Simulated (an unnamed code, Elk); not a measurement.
## Zn L3-edge absorption of EuZn

```
Eu Zn
1.0
     3.80800    0.00000    0.00000
     0.00000    3.80800    0.00000
     0.00000    0.00000    3.80800
Eu Zn
1 1
Direct
  0.00000 0.00000 0.00000
  0.50000 0.50000 0.50000
```

Atoms are numbered in the order listed.

The cell is COD entry 1524569, as deposited and not checked against the literature; nothing was relaxed.

Where the f shell is localised, expect the real compound to differ from this run without U.

Runs of this kind can end on a higher state of the open shell or of the magnetic order, so this needn't be the ground state of the method.

These are results of DFT, PBE, all-electron APW+lo, Dirac cores, scalar-relativistic bands with second-variational spin-orbit coupling in Elk 11.2.3 with local patches, not measurements.

Settings: a Γ-centred 8×8×8 k mesh, Fermi–Dirac smearing of 0.272 eV, R·Kmax = 8 on the mean sphere radius, lmax = 10, spin-polarised from start moments Eu1 up, magnetisation along z, ending with a spin moment of 7.04 μB in the cell; the unnamed code's LAPW agrees with Elk's plain run of this crystal in finding no gap and within 0.2 μB a magnetic atom in the moment (where the two part, Elk's levels and gaps are left out); Elk's second-variational spin–orbit coupling lacks p1/2 local orbitals, so p splittings of heavy atoms come out low, by 10 to 20 %.

The Zn 2p shell is put among the bands by a local orbital, and Im ε is summed over dipole transitions between independent particles: no core hole and no many-body shifts, Lorentzian width 0.27 eV, then smoothed by a Gaussian of σ = 0.45 eV. The mean is that of the xx, yy and zz components. Energies count from the threshold (the core level to the lowest empty state), 993 eV on the Kohn–Sham scale; measured edges lie higher. Transitions from the deeper spin–orbit partner start 23.5 eV higher and lie outside the range shown. Heights depend on the basis, and the smearing of the occupations adds weight just under the threshold. Peak positions grow less certain, by 1 to 2 eV, past some 12 eV over an onset, and fine ripples come from the finite k mesh.

Intensity scaled to 100 at the maximum of the mean:

| E − threshold (eV) | mean |
| --- | --- |
| -1.4 | 4 |
| -0.5 | 12 |
| 0.3 | 28 |
| 1.2 | 40 |
| 2.0 | 47 |
| 2.9 | 55 |
| 3.7 | 60 |
| 4.6 | 52 |
| 5.4 | 39 |
| 6.3 | 34 |
| 7.1 | 41 |
| 8.0 | 57 |
| 8.8 | 65 |
| 9.7 | 69 |
| 10.5 | 78 |
| 11.4 | 78 |
| 12.2 | 80 |
| 13.1 | 84 |
| 13.9 | 73 |
| 14.8 | 70 |
| 15.6 | 80 |
| 16.5 | 98 |
| 17.4 | 93 |

(1) List the distinct peaks of the mean spectrum (prominence of 5 units or more within this range), on the full energy grid.

## Answers

(1) 3.5 eV (61), 12.9 eV (84), 16.7 eV (100).

Wall-clock with 2 atoms in the input: unnamed code, 70 s, on one thread (processor not recorded). Time covers all that its run computed. The unnamed code was a development build.
